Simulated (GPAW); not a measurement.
Crystal: Ta.

```
Ta
1.0
     2.82214    0.00000    0.00000
    -1.04199    2.67104    0.00000
    -0.92489   -1.30946    2.38730
Ta
1
Direct
  0.00000 0.00000 0.00000
```

The cell isn't the ideal one: cell sheared at random, sigma 0.03, atoms nudged by 0.01 Å.

* Program: GPAW 26.7.0
* Task: relaxation of cell and atoms
* Functional: PBE
* Dispersion: D3(BJ)
* Potentials or basis: GPAW PAW data sets (gpaw-data 1.2.1)
* Cutoff: 600 eV
* Basis: pw
* k mesh: 7 × 7 × 7
* Occupations: fermi-dirac, width 0.05 eV
* Spin: no spin polarisation

At the start: pressure -1.7 GPa; volume 18.00 Å³/atom.

Q: How do energy, volume and symmetry change on relaxing?

A: Over 6 steps the energy falls by 21.0 meV/atom and the volume is 17.84 Å³/atom (-0.9 %); space group Im-3m (No. 229, to 0.05 Å).

The path:
```tsv
step	energy change (eV)	largest force (eV/Å)	pressure (GPa)	volume (Å³)
1	0.0000	0.0000	-1.68	18.00
2	-0.0085	0.0000	-0.10	17.85
3	-0.0169	0.0000	2.01	17.68
4	-0.0201	0.0000	0.36	17.80
5	-0.0207	0.0000	0.03	17.83
6	-0.0210	0.0000	-0.10	17.84
```

Final structure:
```xyz
1
Lattice="2.8506 0.0546 0.0204 -1.0005 2.6696 -0.0218 -0.9420 -1.3493 2.3282" Properties=species:S:1:pos:R:3 pbc="T T T"
Ta    0.0000    0.0000    0.0000
```

Caveat: the k mesh is coarse (spacing up to 0.39 Å⁻¹), so the values aren't converged; the real-space grid changes only in steps as the cell moves; pairwise dispersion overbinds metals, which lowers pressure and volume.

Timing: the PBE+D3(BJ) cell relaxation behind this took 3.8 min of wall time on one thread of Intel Xeon Platinum 8259CL (Skylake/Cascade Lake). The host was shared with other jobs.
